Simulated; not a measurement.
# MnAu: a sweep of LAPW's plane-wave cutoff

Aim: hold MnAu and all else fixed and vary LAPW's plane-wave cutoff, to see how far energy and properties move.

Program: an electronic-structure code. Level of theory: DFT, PBE, all-electron LAPW, scalar-relativistic. These are calculated values, not measurements.

1 further run of the same task is left out (it didn't finish).

## Step 1: The system as given

It takes space group P4/mmm (No. 123, tetragonal). The conventional cell has a = 3.189 Å, b = 3.189 Å, c = 3.310 Å, α = 90.00°, β = 90.00°, γ = 90.00°. Mn (site symmetry 4/mmm) has 8 Au at 2.80 Å and 6 Mn at 3.19 to 3.31 Å as nearest neighbours. Au (site symmetry 4/mmm) has 8 Mn at 2.80 Å and 6 Au at 3.19 to 3.31 Å as nearest neighbours.

As a file:

```
CELL_PARAMETERS angstrom
3.18872 0.00000 0.00000
0.00000 3.18872 0.00000
0.00000 0.00000 3.30986
ATOMIC_POSITIONS crystal
Mn 0.50000 0.50000 0.50000
Au 0.00000 0.00000 0.00000
```

Structure from a Materials Project entry, not relaxed further.

Atoms are numbered in the order of the input: Mn1, Au2.

## Step 2: With plane-wave cutoff typed as 90 eV

The input, input.yaml:

```yaml
crystal:
  lattice:
    - [3.188725, 0.0, 0.0]
    - [0.0, 3.188725, 0.0]
    - [0.0, 0.0, 3.309863]
  atoms:
    - { symbol: Mn, position: [0.5, 0.5, 0.5], spin: 4.0 }
    - { symbol: Au, position: [0.0, 0.0, 0.0] }
magnetization:
  spin_polarized: true
kpoints:
  mp_grid: { grid: [10, 10, 10] }
scf:
  occupations: { method: fermi_dirac, width: 0.03 }
hamiltonian:
  xc: pbe
  pseudopotentials: { kind: all_electron, lapw: { basis_error: 0.00025 } }
output:
  forces: true
  stress: true
  eigenvalues: true
basis:
  ecutwfc: 90
```

Command:

```
$ dft run input.yaml --threads 1 --pin off --max-ram 3072MiB --backend cpu --events-out ev --progress --plain --runs-dir out
```

Output, shortened:

```text
[...]
Pseudopotentials: kind: all_electron
Pseudopotential: Mn, LAPW, valence charge 15, Koelling and Harmon's equation, gaussian nucleus
Pseudopotential: Au, LAPW, valence charge 43, Koelling and Harmon's equation, gaussian nucleus
Functional definition: PBE
[...]
Crystal: 2 atoms, lattice volume = 33.655 Å³
Basis set: ecut = 90 eV, 81 PW (Γ), exchange–correlation at level 2
Bands: 38, of which v1, the nominal top of the filled ones, is band 29 counted from 1 (28 counted from 0)
Symmetry: 16 space group operations
Space group: P4/mmm (ITA 123), of the structure as read, at distance tolerance 3.2e-5 Å
Magnetic group: BNS 123.339 (UNI 999), of the structure as read, at distance tolerance 3.2e-5 Å
k-points: 126 of 1000
[...]
Starting moments: Σ|m| = 4 μB on 1 of 2 sites
[...]
SCF iter   1: F=—  HF=-548753.408276 eV  |F-HF|=—  |Δ(HF+E_count)|=         —  Δρ=2.41e-2 (↑2.18e-2 ↓2.41e-2)  dr2=1.15e0  dr2_m=4.99e-3  M=4.094 μB ∫|m|=4.160 μB  β_m=0.30  ethr=1.98e-3  ⟨swp⟩=2.0  Hψ=59981  notcnv=0
[...]
spin=Collinear: Kerker preconditioning applied to the charge; magnetization (m = ρ↑ − ρ↓) channel mixes plain (no charge-response kernel on spin).
[...]
the basis was enlarged: its passes take 1.9 MiB over the memory plan, 2 of 2 planned eigensolver slots
[...]
SCF iter  11: F=-548752.528105 eV  HF=-548752.528105 eV  |F-HF|=2.12e-8  |Δ(HF+E_count)|=   8.50e-9  Δρ=3.04e-6 (↑2.83e-6 ↓3.04e-6)  dr2=1.60e-8  dr2_m=1.03e-10  M=4.197 μB ∫|m|=4.341 μB  ethr=1.27e-10  ⟨swp⟩=2.0  Hψ=26841  notcnv=0
[...]
the basis misses lapw.basis_error, or isn't shown to meet it; the report's basis errors tell why
SCF converged after 11 iterations
Magnetization: 4.1966 μB (31.0983 up, 26.9017 down)
Absolute magnetization: 4.3410 μB (∫|ρ↑−ρ↓|)
Spin contamination: 0.1234 ħ² per cell (⟨S²⟩ above its minimum at these occupations)
Per-site moments (μB) at R_I (Å): [(4.052599642243591, 1.3573760133058663), (0.08409455939961674, 1.4395475822483073)]
Free energy (F): -548752.528105 eV
[...]
E sigma→0 (E₀):  -548752.526510 eV
Entropy (-TS):   -0.003191 eV (-1.595 meV/atom)
Fermi energy:    19.479078 eV
[...]
--- Forces (eV/Å), atoms counted from 1 ---
  atom   1  Mn     0.00000000     0.00000000     0.00000000
  atom   2  Au     0.00000000    -0.00000000     0.00000000
[...]
--- Stress (GPa, compression-positive) ---
        1.986329       0.000000       0.000000
        0.000000       1.986329       0.000000
        0.000000       0.000000       1.676497
  P = ⅓ Tr σ = 1.8831 GPa (18.831 kbar)
--- Band table (eV; the first three rows and the last of 252) ---
[...]
```

Wall time 72 s (1 thread of Intel Xeon Platinum 8375C at 2.90GHz (Ice Lake), shared host).

Read from it: pressure 1.88 GPa; no gap; spin moments Mn1 4.05, Au2 0.08 μB.

## Step 3: With plane-wave cutoff typed as 260 eV

input.yaml, as its differences from that of step 2:

```diff
@@ -22,2 +22,2 @@
 basis:
-  ecutwfc: 90
+  ecutwfc: 260
```

Command:

```
$ dft run input.yaml --threads 1 --pin off --max-ram 3072MiB --backend cpu --events-out ev --progress --plain --runs-dir out
```

Output, shortened:

```text
[...]
[... 4 set-up lines as earlier in the session ...]
[...]
Crystal: 2 atoms, lattice volume = 33.655 Å³
Basis set: ecut = 260 eV, 321 PW (Γ), exchange–correlation at level 2
Bands: 38, of which v1, the nominal top of the filled ones, is band 29 counted from 1 (28 counted from 0)
[... 2 set-up lines as earlier in the session ...]
Magnetic group: BNS 123.339 (UNI 999), of the structure as read, at distance tolerance 3.2e-5 Å
k-points: 126 of 1000
[...]
Starting moments: Σ|m| = 4 μB on 1 of 2 sites
[...]
SCF converged after 11 iterations
Magnetization: 4.1944 μB (31.0972 up, 26.9028 down)
Absolute magnetization: 4.3391 μB (∫|ρ↑−ρ↓|)
Spin contamination: 0.1244 ħ² per cell (⟨S²⟩ above its minimum at these occupations)
Per-site moments (μB) at R_I (Å): [(4.059122654789531, 1.3573760133058663), (0.08371741450729075, 1.4395475822483073)]
Free energy (F): -548753.022182 eV
[...]
E sigma→0 (E₀):  -548753.020561 eV
Entropy (-TS):   -0.003241 eV (-1.621 meV/atom)
Fermi energy:    19.464955 eV
[...]
--- Forces (eV/Å), atoms counted from 1 ---
  atom   1  Mn    -0.00000000     0.00000000     0.00000000
  atom   2  Au    -0.00000000     0.00000000     0.00000000
[...]
--- Stress (GPa, compression-positive) ---
       -0.916340       0.000000       0.000000
        0.000000      -0.916340       0.000000
        0.000000       0.000000      -1.201356
  P = ⅓ Tr σ = -1.0113 GPa (-10.113 kbar)
--- Band table (eV; the first three rows and the last of 252) ---
[...]
```

Run time: 2 min. Hardware: 1 thread of Intel Xeon Platinum 8375C at 2.90GHz (Ice Lake), shared host.

This run gives: pressure -1.01 GPa; no gap; spin moments Mn1 4.06, Au2 0.08 μB.

## Step 4: With plane-wave cutoff typed as 320 eV

input.yaml, as its differences from that of step 3:

```diff
@@ -22,2 +22,2 @@
 basis:
-  ecutwfc: 260
+  ecutwfc: 320
```

Command:

```
$ dft run input.yaml --threads 1 --pin off --max-ram 3072MiB --backend cpu --events-out ev --progress --plain --runs-dir out
```

Output, shortened:

```text
[...]
[... 4 set-up lines as earlier in the session ...]
[...]
Crystal: 2 atoms, lattice volume = 33.655 Å³
Basis set: ecut = 319.99999999999994 eV, 453 PW (Γ), exchange–correlation at level 2
Bands: 38, of which v1, the nominal top of the filled ones, is band 29 counted from 1 (28 counted from 0)
[... 2 set-up lines as earlier in the session ...]
Magnetic group: BNS 123.339 (UNI 999), of the structure as read, at distance tolerance 3.2e-5 Å
k-points: 126 of 1000
[...]
Starting moments: Σ|m| = 4 μB on 1 of 2 sites
[...]
SCF converged after 11 iterations
Magnetization: 4.1944 μB (31.0972 up, 26.9028 down)
Absolute magnetization: 4.3391 μB (∫|ρ↑−ρ↓|)
Spin contamination: 0.1244 ħ² per cell (⟨S²⟩ above its minimum at these occupations)
Per-site moments (μB) at R_I (Å): [(4.0591295521374064, 1.3573760133058663), (0.08371692759048699, 1.4395475822483073)]
Free energy (F): -548753.022413 eV
[...]
E sigma→0 (E₀):  -548753.020793 eV
Entropy (-TS):   -0.003242 eV (-1.621 meV/atom)
Fermi energy:    19.464956 eV
[...]
--- Forces (eV/Å), atoms counted from 1 ---
  atom   1  Mn     0.00000000    -0.00000000     0.00000000
  atom   2  Au    -0.00000000    -0.00000000     0.00000000
[...]
--- Stress (GPa, compression-positive) ---
       -0.917311       0.000000       0.000000
        0.000000      -0.917311       0.000000
        0.000000       0.000000      -1.202465
  P = ⅓ Tr σ = -1.0124 GPa (-10.124 kbar)
--- Band table (eV; the first three rows and the last of 252) ---
[...]
```

It took 2.2 min on 1 thread of Intel Xeon Platinum 8375C at 2.90GHz (Ice Lake), shared host.

Read from it: pressure -1.01 GPa; no gap; spin moments Mn1 4.06, Au2 0.08 μB.

## Step 5: With plane-wave cutoff typed as 400 eV

input.yaml, as its differences from that of step 4:

```diff
@@ -22,2 +22,2 @@
 basis:
-  ecutwfc: 320
+  ecutwfc: 400
```

Command:

```
$ dft run input.yaml --threads 1 --pin off --max-ram 3072MiB --backend cpu --events-out ev --progress --plain --runs-dir out
```

Output, shortened:

```text
[...]
[... 4 set-up lines as earlier in the session ...]
[...]
Crystal: 2 atoms, lattice volume = 33.655 Å³
Basis set: ecut = 399.9999999999999 eV, 619 PW (Γ), exchange–correlation at level 2
Bands: 38, of which v1, the nominal top of the filled ones, is band 29 counted from 1 (28 counted from 0)
[... 2 set-up lines as earlier in the session ...]
Magnetic group: BNS 123.339 (UNI 999), of the structure as read, at distance tolerance 3.2e-5 Å
k-points: 126 of 1000
[...]
Starting moments: Σ|m| = 4 μB on 1 of 2 sites
[...]
SCF converged after 11 iterations
Magnetization: 4.1944 μB (31.0972 up, 26.9028 down)
Absolute magnetization: 4.3391 μB (∫|ρ↑−ρ↓|)
Spin contamination: 0.1244 ħ² per cell (⟨S²⟩ above its minimum at these occupations)
Per-site moments (μB) at R_I (Å): [(4.059130293134075, 1.3573760133058663), (0.08371684384128741, 1.4395475822483073)]
Free energy (F): -548753.022440 eV
[...]
E sigma→0 (E₀):  -548753.020819 eV
Entropy (-TS):   -0.003242 eV (-1.621 meV/atom)
Fermi energy:    19.464956 eV
[...]
--- Forces (eV/Å), atoms counted from 1 ---
  atom   1  Mn    -0.00000000     0.00000000     0.00000000
  atom   2  Au    -0.00000000     0.00000000     0.00000000
[...]
--- Stress (GPa, compression-positive) ---
       -0.917424       0.000000       0.000000
        0.000000      -0.917424       0.000000
        0.000000       0.000000      -1.202605
  P = ⅓ Tr σ = -1.0125 GPa (-10.125 kbar)
--- Band table (eV; the first three rows and the last of 252) ---
[...]
```

Wall time 2.6 min (1 thread of Intel Xeon Platinum 8375C at 2.90GHz (Ice Lake), shared host).

In short: pressure -1.01 GPa; no gap; spin moments Mn1 4.06, Au2 0.08 μB.

## Step 6: All runs together

| cutoff (eV) | energy from the last row (meV/atom) | pressure (GPa) | moment Mn1 (μB) | moment Au2 (μB) | SCF cycles, all passes | time |
| --- | --- | --- | --- | --- | --- | --- |
| 90 | 247.15 | 1.88 | 4.05 | 0.08 | 11 | 72 s |
| 260 | 0.13 | -1.01 | 4.06 | 0.08 | 11 | 2 min |
| 320 | 0.01 | -1.01 | 4.06 | 0.08 | 11 | 2.2 min |
| 400 | 0.00 | -1.01 | 4.06 | 0.08 | 11 | 2.6 min |

Energies are those extrapolated to zero smearing.

## Step 7: What came out

| quantity | value |
| --- | --- |
| energy error of the loosest run (LAPW) | 247.2 meV/atom |
| within 1 meV/atom from | cutoff 260 eV |
| pressure, lowest to highest (LAPW) | -1.01 to 1.88 GPa |
| largest moment, lowest to highest (LAPW) | 4.05 to 4.06 μB |

In words: At the loosest setting in the table the energy misses the tightest run by 247.2 meV/atom; from cutoff 260 eV on, all lie within 1 meV/atom of it. The energy falls at every step, as a growing basis should make it. The pressure spans 2.90 GPa (LAPW). The tightest run took 2.6 min against 72 s for the loosest. The magnetic state is the one reached from the start moments in this cell; it needn't be the ground state. Spin-orbit coupling is left out, though the cell holds Au; in elements this heavy it can shift bands and gaps by tenths of an eV.
